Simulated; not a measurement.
**H₂ on a Al(101) slab cut from the P6_3/mmc phase: a line through a two-coordinate scan**

How does the energy of H₂ on a Al(101) slab cut from the P6_3/mmc phase (18 atoms of substrate and one adsorbate in a 2 × 1 cell) vary with distance H19-H20, at height of the H2 axis above the plane of Al17 = 0.45 Å?

Method: DFT PBE, scalar-relativistic, plane waves, PAW.

24 further runs of the same task are left out: 24 set aside as unsound or not needed. Runs told in other sessions of the task aren't counted.

### Step 1. Starting point

The structure is triclinic, space group P1 (No. 1). Conventional cell: a = 5.707 Å, b = 9.806 Å, c = 22.790 Å, α = 90.00°, β = 90.00°, γ = 98.37°. Al (site symmetry 1) has 7 Al at 2.85 to 2.87 Å in its first shell of neighbours. Al (site symmetry 1) has 9 Al at 2.85 to 2.97 Å in its first shell of neighbours. Al (site symmetry 1) has 9 Al at 2.85 to 2.99 Å in its first shell of neighbours. Around Al (site symmetry 1) lie 10 Al at 2.85 to 2.96 Å. Only part of the 20 independent sites is listed.

As a file:

```
CELL_PARAMETERS angstrom
5.70709 0.00000 0.00000
-1.42677 9.70148 0.00000
0.00000 0.00000 22.79037
ATOMIC_POSITIONS crystal
Al 0.26622 0.06489 0.17551
Al 0.76622 0.06489 0.17551
Al 0.33548 0.34192 0.21920
Al 0.83548 0.34192 0.21920
Al 0.14933 0.59733 0.22794
Al 0.64933 0.59733 0.22794
Al 0.46318 0.85274 0.23668
Al 0.96318 0.85274 0.23668
Al 0.03198 0.12771 0.28083
Al 0.53198 0.12771 0.28083
Al 0.09979 0.40422 0.33011
Al 0.59979 0.40422 0.33011
Al 0.41440 0.65967 0.33698
Al 0.91440 0.65967 0.33698
Al 0.22631 0.91108 0.34493
Al 0.72631 0.91108 0.34493
Al 0.29624 0.18141 0.38571
Al 0.79624 0.18141 0.38571
H 0.60626 0.39149 0.40545
H 0.60626 0.45778 0.40545
```

This is the geometry of the first run shown, built on a cell relaxed beforehand with the same method.

### Step 2. The scan

Atoms count from 1 in the order of the input.

H2 lies flat over one site of a rigid substrate while its bond length and height are varied.

- distance H19-H20: 8 values from 0.650 to 2.650 Å
- height of the H2 axis above the plane of Al17: 9 values from 0.45 to 3.60 Å

Nothing else is relaxed. Points are written as (first, second).

### Step 3. Grid point (0.650 Å, 0.45 Å)

A dipole layer in the vacuum cancels the field that periodic copies would set up if the slab's two faces differ.

The input, input.yaml:

```yaml
crystal:
  lattice:
    - [5.7070863106, 0.0, 0.0]
    - [-1.4267715776, 9.701484238, 0.0]
    - [0.0, 0.0, 22.7903703519]
  atoms:
    - { symbol: Al, position: [0.2662216041, 0.0648864163, 0.1755127248] }
    - { symbol: Al, position: [0.7662216041, 0.0648864163, 0.1755127248] }
    - { symbol: Al, position: [0.3354806058, 0.3419224231, 0.2192029854] }
    - { symbol: Al, position: [0.8354806058, 0.3419224231, 0.2192029854] }
    - { symbol: Al, position: [0.1493324061, 0.5973296244, 0.2279410375] }
    - { symbol: Al, position: [0.6493324061, 0.5973296244, 0.2279410375] }
    - { symbol: Al, position: [0.4631842064, 0.8527368258, 0.2366790896] }
    - { symbol: Al, position: [0.9631842065, 0.8527368258, 0.2366790896] }
    - { symbol: Al, position: [0.0319772093, 0.1277109169, 0.2808262502] }
    - { symbol: Al, position: [0.5319772093, 0.1277109169, 0.2808262502] }
    - { symbol: Al, position: [0.0997917601, 0.4042231294, 0.3301071124] }
    - { symbol: Al, position: [0.5997917601, 0.4042231294, 0.3301071124] }
    - { symbol: Al, position: [0.4144000537, 0.6596656514, 0.3369822081] }
    - { symbol: Al, position: [0.9144000537, 0.6596656514, 0.3369822081] }
    - { symbol: Al, position: [0.2263076916, 0.9110819252, 0.344925913] }
    - { symbol: Al, position: [0.7263076916, 0.9110819252, 0.344925913] }
    - { symbol: Al, position: [0.2962427243, 0.1814072004, 0.3857054631] }
    - { symbol: Al, position: [0.7962427243, 0.1814072004, 0.3857054631] }
    - { symbol: H, position: [0.60626438, 0.3914885899, 0.4054506447] }
    - { symbol: H, position: [0.60626438, 0.4577756274, 0.4054506447] }
basis:
  ecutwfc: 420
kpoints:
  mp_grid: { grid: [5, 3, 1] }
hamiltonian:
  xc: pbe
  pseudopotentials: { kind: paw, paw: { folder: soft_1 } }
scf:
  occupations: { method: gaussian, width: 0.1 }
output:
  forces: true
  eigenvalues: true
efield:
  axis: 3
  dipole_correction: true
  ramp_width: 0.04
```

Run with:

```bash
dft run input.yaml --threads 1 --pin off --max-ram 3072MiB --backend cpu --events-out ev --progress --plain --runs-dir out
```

What it wrote, cut to the lines that bear on the results:

```text
Warning: RAYON_NUM_THREADS=1 ignored (pool sized by the plan → 1); use --threads N
[...]
Pseudopotentials: kind: paw
Pseudopotential: Al, paw, valence charge 3, recommended cutoff 420 eV (normal), <dir>
Pseudopotential: H, paw, valence charge 1, recommended cutoff 420 eV (normal), <dir>
Functional definition: PBE
[...]
Crystal: 20 atoms, lattice volume = 1261.839 Å³
Basis set: ecut = 420 eV, 24709 PW (Γ), exchange–correlation on 80×144×320 points (8 copies of the dense FFT grid, shifted against one another)
Bands: 48, of which v1, the nominal top of the filled ones, is band 28 counted from 1 (27 counted from 0)
Symmetry: 1 space group operations
Space group: P1 (ITA 1), of the structure as read, at distance tolerance 1.1e-4 Å
k-points: 8 of 15 (time reversal used)
[...]
SCF iter   1: F=—  HF=-9702.625019 eV  |F-HF|=—  |Δ(HF+E_count)|=         —  Δρ=1.99e-2  dr2=1.52e1  ethr=3.10e-3  p=0.000 e·Å  D=3.42e-7 V/Å  ΔV_dip=-0.00 eV  dr2_dipole=1.38e-2  V_vac-E_F(+/−)=6.12/6.12 eV  ⟨swp⟩=7.9  Hψ=2363  notcnv=0  defer=2
[...]
SCF iter   9: F=-9699.183508 eV  HF=-9699.183508 eV  |F-HF|=2.95e-8  |Δ(HF+E_count)|=   2.52e-7  Δρ=5.26e-7  dr2=6.06e-9  ethr=1.79e-10  p=0.060 e·Å  D=8.56e-3 V/Å  ΔV_dip=-0.20 eV  dr2_dipole=5.11e-11  V_vac-E_F(+/−)=4.00/4.19 eV  ⟨swp⟩=50.4  Hψ=3441  notcnv=0
[...]
SCF converged after 9 iterations
Free energy (F): -9699.183508 eV
[...]
E sigma→0 (E₀):  -9699.158946 eV
Entropy (-TS):   -0.049126 eV (-2.456 meV/atom)
Fermi energy:    -1.151094 eV
Dipole field:    D = 0.008556 V/Å  (p = 0.059665 e·Å, saw-weighted, corrected)
Work function:   Φ+ = 3.9976 eV   Φ− = 4.1926 eV
Levels:          The Fermi level and band energies are counted from a zero that moves with the ramp; work functions are not
[...]
--- Forces (eV/Å), atoms counted from 1 ---
  atom   1  Al    -0.09315555     0.15227271     0.02933530
  atom   2  Al     0.07809397     0.15487935     0.00460891
  atom   3  Al    -0.05414726    -0.00347430    -0.03896645
  atom   4  Al     0.06545481     0.00681136    -0.02125203
  atom   5  Al    -0.01839274    -0.10837172     0.02944918
  atom   6  Al     0.02301947    -0.06857662     0.06214659
  atom   7  Al    -0.00219703    -0.09829814    -0.14350710
  atom   8  Al     0.00905646    -0.07572303    -0.13631614
[...]
--- Band table (eV; the first three rows and the last of 8) ---
[...]
```

Run time: 71 s. Hardware: 1 thread of Arm Neoverse V1, shared host; peak memory 1.1 GiB.

This gives work function 4.00 eV (top face), 4.19 eV (bottom face); dipole along +c 0.060 e·Å per cell.

### Step 4. Grid point (0.750 Å, 0.45 Å)

input.yaml: that of step 3 with these lines changed.

```diff
@@ -24,4 +24,4 @@
     - { symbol: Al, position: [0.7962427243, 0.1814072004, 0.3857054631] }
-    - { symbol: H, position: [0.60626438, 0.3914885899, 0.4054506447] }
-    - { symbol: H, position: [0.60626438, 0.4577756274, 0.4054506447] }
+    - { symbol: H, position: [0.60626438, 0.3863895871, 0.4054506447] }
+    - { symbol: H, position: [0.60626438, 0.4628746302, 0.4054506447] }
 basis:
```

Run with:

```bash
dft run input.yaml --threads 1 --pin off --max-ram 3072MiB --backend cpu --events-out ev --progress --plain --runs-dir out
```

What it wrote, cut to the lines that bear on the results:

```text
[...]
SCF converged after 9 iterations
Free energy (F): -9699.540487 eV
[...]
E sigma→0 (E₀):  -9699.515178 eV
Entropy (-TS):   -0.050620 eV (-2.531 meV/atom)
Fermi energy:    -1.159694 eV
Dipole field:    D = 0.007678 V/Å  (p = 0.053540 e·Å, saw-weighted, corrected)
Work function:   Φ+ = 4.0188 eV   Φ− = 4.1938 eV
Levels:          The Fermi level and band energies are counted from a zero that moves with the ramp; work functions are not
[...]
--- Forces (eV/Å), atoms counted from 1 ---
  atom   1  Al    -0.09947746     0.15275991     0.02991555
  atom   2  Al     0.08583418     0.16175533     0.00121539
  atom   3  Al    -0.06164113    -0.00899758    -0.04123550
  atom   4  Al     0.07273357     0.00454406    -0.02705161
  atom   5  Al    -0.01976856    -0.10627481     0.02510981
  atom   6  Al     0.02647907    -0.06869306     0.07725950
  atom   7  Al    -0.00857790    -0.09397343    -0.14369324
  atom   8  Al     0.01270145    -0.07424017    -0.13731040
[...]
--- Band table (eV; the first three rows and the last of 8) ---
[...]
```

Run time: 82 s. Hardware: 1 thread of Arm Neoverse V1, shared host; peak memory 1.1 GiB.

From the log: work function 4.02 eV (top face), 4.19 eV (bottom face); dipole along +c 0.054 e·Å per cell.

### Step 5. Point (0.919 Å, 0.45 Å)

input.yaml: that of step 4 with these lines changed.

```diff
@@ -24,4 +24,4 @@
     - { symbol: Al, position: [0.7962427243, 0.1814072004, 0.3857054631] }
-    - { symbol: H, position: [0.60626438, 0.3863895871, 0.4054506447] }
-    - { symbol: H, position: [0.60626438, 0.4628746302, 0.4054506447] }
+    - { symbol: H, position: [0.60626438, 0.3777722722, 0.4054506447] }
+    - { symbol: H, position: [0.60626438, 0.4714919451, 0.4054506447] }
 basis:
```

Run with:

```bash
dft run input.yaml --threads 1 --pin off --max-ram 3072MiB --backend cpu --events-out ev --progress --plain --runs-dir out
```

What it wrote, cut to the lines that bear on the results:

```text
[...]
SCF converged after 9 iterations
Free energy (F): -9699.540431 eV
[...]
E sigma→0 (E₀):  -9699.513837 eV
Entropy (-TS):   -0.053188 eV (-2.659 meV/atom)
Fermi energy:    -1.180850 eV
Dipole field:    D = 0.005591 V/Å  (p = 0.038989 e·Å, saw-weighted, corrected)
Work function:   Φ+ = 4.0688 eV   Φ− = 4.1962 eV
Levels:          The Fermi level and band energies are counted from a zero that moves with the ramp; work functions are not
[...]
--- Forces (eV/Å), atoms counted from 1 ---
  atom   1  Al    -0.10697909     0.15124263     0.03110884
  atom   2  Al     0.09656225     0.17789710    -0.00641257
  atom   3  Al    -0.07628279    -0.01696462    -0.04263158
  atom   4  Al     0.08663731     0.00222853    -0.03894455
  atom   5  Al    -0.02201449    -0.10047903     0.01489694
  atom   6  Al     0.03336524    -0.06984167     0.10973005
  atom   7  Al    -0.02432703    -0.08244018    -0.14136951
  atom   8  Al     0.02117391    -0.07377428    -0.13835847
[...]
--- Band table (eV; the first three rows and the last of 8) ---
[...]
```

Wall time 66 s (1 thread of Arm Neoverse V1, shared host); peak memory 1.1 GiB.

Read from this run: work function 4.07 eV (top face), 4.20 eV (bottom face); dipole along +c 0.039 e·Å per cell.

### Step 6. Point (1.181 Å, 0.45 Å)

input.yaml: that of step 5 with these lines changed.

```diff
@@ -24,4 +24,4 @@
     - { symbol: Al, position: [0.7962427243, 0.1814072004, 0.3857054631] }
-    - { symbol: H, position: [0.60626438, 0.3777722722, 0.4054506447] }
-    - { symbol: H, position: [0.60626438, 0.4714919451, 0.4054506447] }
+    - { symbol: H, position: [0.60626438, 0.3644128847, 0.4054506447] }
+    - { symbol: H, position: [0.60626438, 0.4848513326, 0.4054506447] }
 basis:
```

Run with:

```bash
dft run input.yaml --threads 1 --pin off --max-ram 3072MiB --backend cpu --events-out ev --progress --plain --runs-dir out
```

What it wrote, cut to the lines that bear on the results:

```text
[...]
SCF converged after 9 iterations
Free energy (F): -9699.225231 eV
[...]
E sigma→0 (E₀):  -9699.197974 eV
Entropy (-TS):   -0.054516 eV (-2.726 meV/atom)
Fermi energy:    -1.222180 eV
Dipole field:    D = 0.001458 V/Å  (p = 0.010166 e·Å, saw-weighted, corrected)
Work function:   Φ+ = 4.1654 eV   Φ− = 4.1986 eV
Levels:          The Fermi level and band energies are counted from a zero that moves with the ramp; work functions are not
[...]
--- Forces (eV/Å), atoms counted from 1 ---
  atom   1  Al    -0.10756988     0.13819891     0.03344972
  atom   2  Al     0.10320891     0.20743138    -0.01617708
  atom   3  Al    -0.10016689    -0.01519160    -0.03510978
  atom   4  Al     0.10809570     0.00955538    -0.05536564
  atom   5  Al    -0.02667790    -0.08865013    -0.00833050
  atom   6  Al     0.04602713    -0.08082161     0.16859964
  atom   7  Al    -0.05662682    -0.05553779    -0.12972032
  atom   8  Al     0.03623599    -0.07757308    -0.14154987
[...]
--- Band table (eV; the first three rows and the last of 8) ---
[...]
```

It took 68 s on 1 thread of Arm Neoverse V1, shared host; peak memory 1.1 GiB.

Read from this run: work function 4.17 eV (top face), 4.20 eV (bottom face); dipole along +c 0.010 e·Å per cell.

[end of part 1 of 2]
